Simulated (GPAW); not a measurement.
The system is SnS2 (Berndtite-2T).

```
Sn S
1.0
     3.63900    0.00000    0.00000
    -1.81950    3.15147    0.00000
     0.00000    0.00000    5.86800
Sn S
1 2
Direct
  0.00000 0.00000 0.00000
  0.66667 0.33333 0.75000
  0.33333 0.66667 0.25000
```

- Program: GPAW 26.7.0
- Task: relaxation of cell and atoms
- Functional: RPBE
- Dispersion: D3(BJ)
- Potentials or basis: the program's PAW data sets (release 1.2.1) made for this functional
- Cutoff: 600 eV
- Basis: pw
- k mesh: 8 × 8 × 5
- Occupations: fermi-dirac, width 0.05 eV
- Spin: no spin polarisation

At the start: pressure -6.0 GPa; volume 22.43 Å³/atom.

**Question.** How do energy, volume and symmetry change on relaxing?

**Answer.** Over 12 steps the energy falls by 54.9 meV/atom and the volume is 19.16 Å³/atom (-14.6 %); space group P-3m1 (No. 164, to 0.05 Å).

The path:
```csv
step,energy change (eV),largest force (eV/Å),pressure (GPa),volume (Å³)
1,0.0000,0.2244,-6.05,67.30
2,-0.0308,0.0703,-4.98,66.49
3,-0.0918,0.5833,0.20,63.01
4,-0.1009,0.5108,0.04,62.82
5,-0.1320,0.0277,-0.29,60.83
6,-0.1331,0.0525,-0.36,60.96
7,-0.1362,0.0956,-0.46,61.02
8,-0.1435,0.1539,-0.59,60.65
9,-0.1550,0.1900,-0.51,59.31
10,-0.1614,0.1311,-0.11,57.84
11,-0.1640,0.0473,-0.05,57.51
12,-0.1647,0.0047,-0.04,57.47
```

Final structure:
```cif
data_structure
_symmetry_space_group_name_H-M 'P 1'
_symmetry_Int_Tables_number 1
_cell_length_a 3.5006
_cell_length_b 3.5006
_cell_length_c 5.4155
_cell_angle_alpha 90.000
_cell_angle_beta 90.000
_cell_angle_gamma 120.000
_cell_volume 57.47
loop_
_atom_site_label
_atom_site_type_symbol
_atom_site_fract_x
_atom_site_fract_y
_atom_site_fract_z
_atom_site_occupancy
Sn1 Sn 0.00000 0.00000 0.00000 1
S1 S 0.66667 0.33333 0.72465 1
S2 S 0.33333 0.66667 0.27535 1
```

Caveat: the real-space grid changes only in steps as the cell moves; the volume moved by -15 % from the deposited cell, more than functionals usually miss.

The RPBE+D3(BJ) cell relaxation behind this (3 atoms in its input) took 5.9 min of wall time on one thread of Arm Neoverse V1. The host was shared with other jobs.
